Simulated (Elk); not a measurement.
## Band structure of TbS

```
Tb S
1.0
     0.00000    2.75800    2.75800
     2.75800    0.00000    2.75800
     2.75800    2.75800    0.00000
Tb S
1 1
Direct
  0.00000 0.00000 0.00000
  0.50000 0.50000 0.50000
```

Atoms are numbered in the order listed.

The geometry is COD entry 9008737, unchecked; take it as a test cell.

Semilocal functionals without a Hubbard term describe localised f shells poorly; where the shell is localised, the real material differs.

Runs of this kind can end on a higher state of the open shell or of the magnetic order, so this needn't be the ground state of the method.

No spin–orbit coupling, which matters for the heavy atoms here.

Theory: DFT, PBE, all-electron APW+lo, Dirac cores, scalar-relativistic bands (Elk 11.2.3 with local patches).

Settings: a Γ-centred 10×10×10 k mesh, Fermi–Dirac smearing of 0.0272 eV, R·Kmax = 8 on the mean sphere radius, lmax = 10, spin-polarised from start moments Tb1 up, ending with a cell moment of 5.56 μB; local orbitals for empty d or f shells were added to the species files; no run of a second program bears this one out, and levels, gaps and moments can depend on Elk's basis and start.

Points in fractions of the reciprocal vectors of this cell: Γ (0, 0, 0), X (0.5, 0, 0.5), U (0.625, 0.25, 0.625), K (0.375, 0.375, 0.75), L (0.5, 0.5, 0.5), W (0.5, 0.25, 0.75). The path runs Γ–X–U–K–Γ–L–W–X. Energies are in eV from the Fermi level; (×n) counts levels within 4 meV of each other, which need not be degenerate by symmetry.

Q: List the spin-down levels at X between -20 and 10 eV.

A: -14.12, -4.67, -3.66 (×2), -1.67, 0.05 (×2), 0.11 (×2), 0.16, 0.40 (×2), 3.22, 3.92, 5.62 (×2), 5.71, 8.27.

Q: List the spin-up levels at U between -20 and 10 eV.

A: -13.82, -5.25, -4.79, -4.65, -4.11, -4.07 (×2), -4.06, -4.03, -3.97, -3.64, -0.01, 3.71, 3.97, 4.11, 4.51, 5.81, 8.21.

Q: List the spin-down levels at W between -20 and 10 eV.

A: -13.75, -5.04, -4.48 (×2), -0.13 (×2), 0.08 (×2), 0.12, 0.16, 0.21, 2.01 (×2), 3.92, 4.96, 5.66, 9.12, 9.34, 9.94 (×2).

Q: What is the band gap?

A: none: bands cross the Fermi level, a metal.

Time and hardware: the Elk run behind this (2 atoms in its input) took 3.1 min of wall time on one thread of Arm Neoverse V2. The command was `OMP_NUM_THREADS=1 elk`. The host was shared with other jobs.
